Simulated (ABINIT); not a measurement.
# InTe (Fm-3m) in ABINIT: settings compared

One crystal, InTe, is run at these levels: revPBE, BP86+D3(BJ), BLYP+D3; tasks: band structure, equation of state.

Program: ABINIT 10.8.3 (patched build). These are calculated values, not measurements. Logs are shortened: lines on timing, memory, paths and dates and some standing lists are left out, and cuts for length are marked. The log counts tension as positive stress, the text compression.

### 1 Starting point

Symmetry: Fm-3m, No. 225, cubic system. Conventional cell: a = 6.160 Å, b = 6.160 Å, c = 6.160 Å, α = 90.00°, β = 90.00°, γ = 90.00°. Around Te (site symmetry m-3m) lie 6 In at 3.08 Å. In (site symmetry m-3m) is surrounded by 6 Te at 3.08 Å.

### 2 Band structure, revPBE

run.abi

```
ndtset 2

pp_dirpath "./"
pseudos "Te.GGA_PBE-JTH.xml, In.GGA_PBE-JTH.xml"

acell 8.231227049 8.231227049 8.231227049
rprim
     0.0000000000     0.7071067812     0.7071067812
     0.7071067812     0.0000000000     0.7071067812
     0.7071067812     0.7071067812     0.0000000000
ntypat 2
znucl 52 49
natom 2
typat 1 2
xred
     0.5000000000     0.5000000000     0.5000000000
     0.0000000000     0.0000000000     0.0000000000

ecut 462.593566 eV
pawecutdg 34.0

ixc 14

occopt 3
tsmear 0.05 eV

nstep 100

iomode 3
prtwf 0
prteig 0
prtebands 0
enunit 1
prtden1 1

kptopt1 1
ngkpt1 8 8 8
nshiftk1 1
shiftk1 0.0 0.0 0.0
nband1 14
tolvrs1 1.0e-9

iscf2 -2
getden2 1
nband2 18
nbdbuf2 2
tolwfr2 1.0e-12
kptopt2 -9
ndivsm2 8
prteig2 1
prtvol2 -3
kptbounds2
     0.0000000000     0.0000000000     0.0000000000
     0.5000000000     0.0000000000     0.5000000000
     0.5000000000     0.2500000000     0.7500000000
     0.3750000000     0.3750000000     0.7500000000
     0.0000000000     0.0000000000     0.0000000000
     0.5000000000     0.5000000000     0.5000000000
     0.6250000000     0.2500000000     0.6250000000
     0.5000000000     0.2500000000     0.7500000000
     0.5000000000     0.5000000000     0.5000000000
     0.3750000000     0.3750000000     0.7500000000
```

Potentials or basis: JTH PAW PBE v2.0.

Started as:

```console
abinit run.abi > log 2>&1
```

run.abo:

```text
.Version 10.8.3 of ABINIT
 DATASET    1 : space group Fm -3 m (#225); Bravais cF (face-center cubic)
================================================================================
 Values of the parameters that define the memory need for DATASET  1.
     intxc =       0    ionmov =       0      iscf =      17    lmnmax =      18
     lnmax =       6     mgfft =      32  mpssoang =       3    mqgrid =    3001
     natom =       2  nloc_mem =       2    nspden =       1   nspinor =       1
    nsppol =       1      nsym =      48    n1xccc =       1    ntypat =       2
    occopt =       3   xclevel =       2
       mpw =        1334          nfft =       32768          nkpt =          29
 PAW method is used; the additional fine FFT grid is defined by:
   mgfftf=        45    nfftf =     91125
================================================================================
================================================================================

 DATASET    2 : space group Fm -3 m (#225); Bravais cF (face-center cubic)
================================================================================
 Values of the parameters that define the memory need for DATASET  2.
     intxc =       0    ionmov =       0      iscf =      -2    lmnmax =      18
     lnmax =       6     mgfft =      32  mpssoang =       3    mqgrid =    3001
     natom =       2  nloc_mem =       2    nspden =       1   nspinor =       1
    nsppol =       1      nsym =      48    n1xccc =       1    ntypat =       2
    occopt =       3   xclevel =       2
       mpw =        1359          nfft =       32768          nkpt =         139
 PAW method is used; the additional fine FFT grid is defined by:
   mgfftf=        45    nfftf =     91125
================================================================================
================================================================================

--------------------------------------------------------------------------------
------------- Echo of variables that govern the present computation ------------
--------------------------------------------------------------------------------
 -outvars: echo values of preprocessed input variables --------
            acell      8.2312270490E+00  8.2312270490E+00  8.2312270490E+00 Bohr
              amu      1.27600000E+02  1.14820000E+02
             ecut      1.70000000E+01 Hartree
           enunit           1
           getden1          0
           getden2          1
             iscf1         17
             iscf2         -2
              ixc          14
           jdtset        1    2
           kptopt1          1
           kptopt2         -9
         kptrlatt        8    0    0      0    8    0      0    0    8
          kptrlen1     6.58498164E+01
          kptrlen2     3.00000000E+01
            natom           2
            nband1         14
            nband2         18
           nbdbuf1          0
           nbdbuf2          2
           ndtset           2
[... 1272 lines left out ...]
...

 Integrated electronic density in atomic spheres:
 ------------------------------------------------
 Atom  Sphere_radius  Integrated_density
    1        2.31107          3.11016737
    2        2.50645         11.09363854

================================================================================

 ----iterations are completed or convergence reached----

 Mean square residual over all n,k,spin=   58.385E-14; max=  99.930E-14
 reduced coordinates (array xred) for    2 atoms
       0.500000000000      0.500000000000      0.500000000000
       0.000000000000      0.000000000000      0.000000000000

 cartesian coordinates (angstrom) at end:
    1      3.07999999796203     3.07999999796203     3.07999999796203
    2      0.00000000000000     0.00000000000000     0.00000000000000
 length scales=  8.231227049000  8.231227049000  8.231227049000 bohr
              =  4.355777769144  4.355777769144  4.355777769144 angstroms
 Eigenvalues (   eV  ) for nkpt= 139  k points:
 kpt#   1, nband= 18, wtk=  1.00000, kpt=  0.0000  0.0000  0.0000 (reduced coord)
 -15.90243  -15.90243  -15.88130  -15.88130  -15.88130  -13.77483   -3.32122   -2.79777
  -2.79777   -2.79777    4.36256    4.36256    4.36256    4.46524    4.46524    4.46524
   6.39159    7.08246
 kpt#   2, nband= 18, wtk=  1.00000, kpt=  0.0217  0.0000  0.0217 (reduced coord)
 -15.90255  -15.90234  -15.88139  -15.88105  -15.88105  -13.76955   -3.48009   -2.80763
  -2.80763   -2.62485    4.22309    4.26784    4.26784    4.41899    4.59103    4.59103
   6.45253    7.18547
 kpt#   3, nband= 18, wtk=  1.00000, kpt=  0.0435  0.0000  0.0435 (reduced coord)
 -15.90347  -15.90173  -15.88092  -15.87969  -15.87969  -13.75366   -3.75526   -2.83686
  -2.83686   -2.30846    3.87062    4.16529    4.16529    4.29496    4.78639    4.78639
   6.62067    7.11332
 kpt#   4, nband= 18, wtk=  1.00000, kpt=  0.0652  0.0000  0.0652 (reduced coord)
 -15.90514  -15.90130  -15.88129  -15.87854  -15.87854  -13.72712   -4.03884   -2.88436
  -2.88436   -1.95943    3.41164    4.09060    4.09060    4.12228    5.01449    5.01449
   6.86676    7.14062
 kpt#   5, nband= 18, wtk=  1.00000, kpt=  0.0870  0.0000  0.0870 (reduced coord)
[... 525 lines left out ...]
  -3.64343   -2.10742    2.83013    2.97269    4.83762    5.38583    8.01601    8.33809
  11.27684   12.69717
 kpt# 137, nband= 18, wtk=  1.00000, kpt=  0.3929  0.3929  0.7143 (reduced coord)
 -16.02605  -15.90627  -15.87998  -15.85331  -15.84448  -12.11349   -7.14159   -5.70295
  -3.74283   -2.27733    2.94243    3.22263    4.81371    5.46472    8.08714    8.63989
  11.28285   12.82572
 kpt# 138, nband= 18, wtk=  1.00000, kpt=  0.3839  0.3839  0.7321 (reduced coord)
 -16.03394  -15.90371  -15.88185  -15.85132  -15.84345  -12.07768   -7.00193   -5.87471
  -3.83171   -2.43412    2.96367    3.45609    4.81028    5.56888    8.20354    8.92360
  11.32699   12.72717
 kpt# 139, nband= 18, wtk=  1.00000, kpt=  0.3750  0.3750  0.7500 (reduced coord)
 -16.04042  -15.90150  -15.88383  -15.84960  -15.84256  -12.05429   -6.88338   -5.97829
  -3.90928   -2.57824    2.91212    3.66912    4.81673    5.69860    8.36764    9.13671
  11.45967   12.52338

== END DATASET(S) ==============================================================
================================================================================

 -outvars: echo values of variables after computation  --------
            acell      8.2312270490E+00  8.2312270490E+00  8.2312270490E+00 Bohr
           etotal1    -6.6300927043E+01
            fcart1    -0.0000000000E+00 -0.0000000000E+00 -0.0000000000E+00
                      -0.0000000000E+00 -0.0000000000E+00 -0.0000000000E+00
            rprim      0.0000000000E+00  7.0710678120E-01  7.0710678120E-01
                       7.0710678120E-01  0.0000000000E+00  7.0710678120E-01
                       7.0710678120E-01  7.0710678120E-01  0.0000000000E+00
           strten1    -1.1624832422E-04 -1.1624832422E-04 -1.1624832422E-04
                       0.0000000000E+00  0.0000000000E+00  0.0000000000E+00
           xangst      3.0799999980E+00  3.0799999980E+00  3.0799999980E+00
                       0.0000000000E+00  0.0000000000E+00  0.0000000000E+00
             xred      5.0000000000E-01  5.0000000000E-01  5.0000000000E-01
                       0.0000000000E+00  0.0000000000E+00  0.0000000000E+00
 Calculation completed.
```

It took 85 s on 1 thread of Arm Neoverse V1, shared host; peak memory 0.15 GiB.

What came out:

```yaml
Free_energy: -1804.1401 eV
Band_gap_on_the_k_mesh: none (metal or under the smearing width)
Valence_electrons_inside_the_program's_atomic_spheres: Te 3.11; In 11.09
```

Levels at the corners of the path, in eV from the Fermi level:
| point | band 6 | band 7 | band 8 | band 9 | band 10 | band 11 | band 12 | band 13 | band 14 | band 15 |
| --- | --- | --- | --- | --- | --- | --- | --- | --- | --- | --- |
| Γ | -12.74 | -2.28 | -1.76 | -1.76 | -1.76 | 5.40 | 5.40 | 5.40 | 5.50 | 5.50 |
| X | -10.95 | -5.37 | -4.12 | -3.40 | -3.40 | 2.69 | 6.94 | 6.94 | 8.03 | 10.76 |
| W | -10.96 | -5.61 | -4.56 | -4.56 | 0.21 | 2.52 | 5.27 | 5.27 | 8.20 | 8.20 |
| K | -11.02 | -5.84 | -4.94 | -2.87 | -1.54 | 3.95 | 4.71 | 5.86 | 6.74 | 9.41 |
| Γ | -12.74 | -2.28 | -1.76 | -1.76 | -1.76 | 5.40 | 5.40 | 5.40 | 5.50 | 5.50 |
| L | -11.56 | -7.09 | -1.51 | -1.51 | 1.05 | 1.85 | 1.85 | 2.10 | 8.81 | 9.89 |
| U | -11.02 | -5.84 | -4.94 | -2.87 | -1.54 | 3.95 | 4.71 | 5.86 | 6.74 | 9.41 |
| W | -10.96 | -5.61 | -4.56 | -4.56 | 0.21 | 2.52 | 5.27 | 5.27 | 8.20 | 8.20 |
| L | -11.56 | -7.09 | -1.51 | -1.51 | 1.05 | 1.85 | 1.85 | 2.10 | 8.81 | 9.89 |
| K | -11.02 | -5.84 | -4.94 | -2.87 | -1.54 | 3.95 | 4.71 | 5.86 | 6.74 | 9.41 |

Caveat: the cutoff is too short for stress, so the log's stress isn't used; the PAW data sets were made with another functional, which shifts forces and pressure a little; spin-orbit coupling is left out, which moves the levels of the heavy elements.

### 3 Equation of state, BP86+D3(BJ)

run.abi

```
ndtset 7
getwfk -1
scalecart1 3*0.9795861087
scalecart2 3*0.9864848297
scalecart3 3*0.9932883884
scalecart4 3*1.0000000000
scalecart5 3*1.0066227096
scalecart6 3*1.0131594038
scalecart7 3*1.0196128224

pp_dirpath "./"
pseudos "Te.GGA_PBE-JTH.xml, In.GGA_PBE-JTH.xml"

acell 8.231227049 8.231227049 8.231227049
rprim
     0.0000000000     0.7071067812     0.7071067812
     0.7071067812     0.0000000000     0.7071067812
     0.7071067812     0.7071067812     0.0000000000
ntypat 2
znucl 52 49
natom 2
typat 1 2
xred
     0.5000000000     0.5000000000     0.5000000000
     0.0000000000     0.0000000000     0.0000000000

ecut 17.0
pawecutdg 34.0

kptopt 1
ngkpt 8 8 8
nshiftk 1
shiftk 0.0 0.0 0.0

ixc -106132
vdw_xc 7

nband 14
occopt 3
tsmear 0.05 eV

nstep 100
tolvrs 1.0e-9

iomode 3
prtwf 1
prtden 0
prteig 0
prtebands 0
```

Potentials or basis: JTH PAW PBE v2.0.

Started as:

```console
abinit run.abi > log 2>&1
```

Wall time 2 min (1 thread of Arm Neoverse V1, shared host); peak memory 0.15 GiB.

Results (log left out):

```
Equilibrium volume                      : 28.07 Å³/atom
Bulk modulus                            : 54 GPa
Pressure derivative of the bulk modulus : 3.9 (rough: it moves with the points fitted)
```

Energy against volume, from the lowest point:
| volume (Å³/atom) | energy (meV/atom) |
| --- | --- |
| 27.465 | 2.46 |
| 28.049 | 0.00 |
| 28.634 | 2.10 |
| 29.218 | 7.54 |
| 29.802 | 16.36 |
| 30.387 | 28.30 |
| 30.971 | 42.99 |

Caveat: the cutoff is too short for stress, so the log's stress isn't used; pressures at fixed basis lie under the slope of the energies; the PAW data sets were made with another functional, which shifts forces and pressure a little.

### 4 Equation of state, BLYP+D3

run.abi

```
# Datasets: one volume each
ndtset 7
getwfk -1
scalecart1 3*0.9795861087
scalecart2 3*0.9864848297
scalecart3 3*0.9932883884
scalecart4 3*1.0000000000
scalecart5 3*1.0066227096
scalecart6 3*1.0131594038
scalecart7 3*1.0196128224

# Pseudopotentials
pp_dirpath "./"
pseudos "Te.GGA_PBE-JTH.xml, In.GGA_PBE-JTH.xml"

# Structure
acell 3*1.0 Angstrom
rprim
     0.0000000000     3.0800000000     3.0800000000
     3.0800000000     0.0000000000     3.0800000000
     3.0800000000     3.0800000000     0.0000000000
ntypat 2
znucl 52 49
natom 2
typat 1 2
xred
     0.5000000000     0.5000000000     0.5000000000
     0.0000000000     0.0000000000     0.0000000000

# Plane-wave basis
ecut 17.0
pawecutdg 34.0

# k points
kptopt 1
ngkpt 8 8 8
nshiftk 1
shiftk 0.0 0.0 0.0

# Exchange and correlation
ixc -106131
vdw_xc 6

# Bands and occupations
nband 14
occopt 3
tsmear 0.00183747

# SCF cycle
nstep 100
tolvrs 1.0e-9

# Output
iomode 3
prtwf 1
prtden 0
prteig 0
prtebands 0
```

Started as:

```console
abinit run.abi > log 2>&1
```

It took 2 min on 1 thread of Arm Neoverse V1, shared host; peak memory 0.15 GiB.

It converged, with:

- Equilibrium volume: 32.38 Å³/atom (rough: see the caveat)
- Bulk modulus: 41 GPa (rough)

Energy against volume, from the lowest point:
```tsv
volume (Å³/atom)	energy (meV/atom)
27.465	114.47
28.049	83.83
28.634	58.68
29.218	37.90
29.802	21.38
30.387	8.84
30.971	0.00
```

Caveat: the cutoff is too short for stress, so the log's stress isn't used; pressures at fixed basis lie under the slope of the energies; the minimum lies near or beyond the end of the volumes run; the PAW data sets were made with another functional, which shifts forces and pressure a little. The run has no spin-orbit coupling, so splittings on Te are missing.
